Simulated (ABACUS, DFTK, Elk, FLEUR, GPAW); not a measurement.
## Al: energy against volume and a worked fit

Space group Fm-3m (No. 225). a = 4.050 Å, b = 4.050 Å, c = 4.050 Å, α = 90.00°, β = 90.00°, γ = 90.00°
```
atom  site  symmetry       x       y       z
  Al    4a      m-3m  0.0000  0.0000  0.0000
```

The cell was scaled at fixed shape and fractions and run with DFTK, PseudoDojo SR PBEsol 0.4.1 standard (PBEsol), cutoff 707 eV; PBEsol, k mesh 11 × 11 × 11 on the cell of 1 atom, fermi-dirac occupations of 0.05 eV, no spin polarisation, no spin-orbit coupling. Energies are those that the program minimises, any entropy of the smearing included. For a metal such a mesh isn't converged to the digits shown.

```tsv
V (Å³/atom)	energy over the lowest row (meV/atom)
15.6066	5.48
15.9386	?
16.2707	0.00
16.6027	2.66
16.9348	8.43
17.2668	16.97
17.5989	27.98
```

Task: Fit the third-order Birch-Murnaghan form, give V0, B0 and B′, and predict the energy left open.

Result: With y = (V0/V)^(2/3), E = E0 + (9 V0 B0/16) [(y - 1)³ B′ + (y - 1)² (6 - 4y)]. Least squares through the rows shown give V0 = 16.1765 Å³/atom, E0 = -0.15 meV, B0 = 84.07 GPa (1 eV/Å³ = 160.218 GPa) and B′ = 4.49, with a largest miss of 0.01 meV. At V = 15.9386 the form with these constants gives 0.79 meV; the run gave 0.81 meV an atom. Other set-ups at this level, from all their volumes (Å³/atom, GPa): ABACUS, PseudoDojo NC SR 0.4.1 PBEsol standard, plane waves: V0 16.178, B0 84.08; Elk, all-electron APW+lo, large basis: V0 16.204, B0 83.08; FLEUR, all-electron, FLAPW: V0 16.206, B0 83.05; GPAW, PAW data sets generated for this functional: V0 16.237, B0 83.62. Measured volume: 16.6 Å³/atom at 298.15 K (COD entry, doi:10.1063/1.1698520), so the fit lies -2.6 % from it. Measured modulus: 76.9 GPa (pmc:3831299, doi:10.1107/S0021889813023728), so the fit lies +9.3 % from it. The runs are for a static lattice.

Wall time of the runs, where recorded: PBEsol equation of state in GPAW, 28 s on one thread. The hosts were shared with other jobs.
